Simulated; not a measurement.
## ZnO: a faulty run and its cure

Intended: ZnO, PBE, plane waves and PAW. The input:

```yaml
crystal:
  lattice:
    - [5.51757007, 0.0, 0.0]
    - [0.0, 5.51757007, 0.0]
    - [0.0, 0.0, 3.25877877]
  atoms:
    - { symbol: Zn, position: [0.18197284, 0.18197284, 0.5] }
    - { symbol: Zn, position: [0.81802716, 0.81802716, 0.5] }
    - { symbol: Zn, position: [0.68197284, 0.31802716, 0.0] }
    - { symbol: Zn, position: [0.31802716, 0.68197284, 0.0] }
    - { symbol: O, position: [0.81724723, 0.18275277, 0.5] }
    - { symbol: O, position: [0.18275277, 0.81724723, 0.5] }
    - { symbol: O, position: [0.68275277, 0.68275277, 0.0] }
    - { symbol: O, position: [0.31724723, 0.31724723, 0.0] }
basis:
  ecutwfc: 420
kpoints:
  mp_grid: { grid: [6, 6, 8] }
  mesh: [4, 4, 4]
hamiltonian:
  xc: pbe
scf:
  occupations: { method: gaussian, width: 0.02 }
output:
  forces: true
  stress: true
  eigenvalues: true
```

Command:

```bash
dft run input.yaml --threads 2 --pin off --max-ram 5120MiB --backend cpu --events-out ev --progress --plain --runs-dir out
```

Output, shortened:

```text
Error: YAML parse error: error: line 19 column 3: unknown field `mesh`, expected one of mp_grid, list, band_path, initial_grid, further_shifts
  --> <input>:19:3
   |
17 | kpoints:
18 |   mp_grid: { grid: [6, 6, 8] }
19 |   mesh: [4, 4, 4]
   |   ^ unknown field `mesh`, expected one of mp_grid, list, band_path, initial_grid, further_shifts
20 | hamiltonian:
21 |   xc: pbe
   |
```

Problem. Which fault does the input hold?
A. A relaxation cut at too few steps
B. A key that the program doesn't know
C. Too few SCF iterations allowed
D. A functional's name that the program doesn't know
E. An atom left out of the cell, with fixed occupations

Solution. B. The parser takes only the keys that it knows. The cure is the key removed, its setting being given under the right name.

Mended input, as a difference:

```diff
 kpoints:
-  mesh: [4, 4, 4]
```

With the mended input the run converges and gives a largest force of 0.035 eV/Å, a pressure of 5.01 GPa.

Time of the mended run: 15 s on 2 threads of Intel(R) Xeon(R) Processor @ 2.70GHz (shared host), peak memory 0.5 GiB.

This form isn't the usual stable structure of the compound.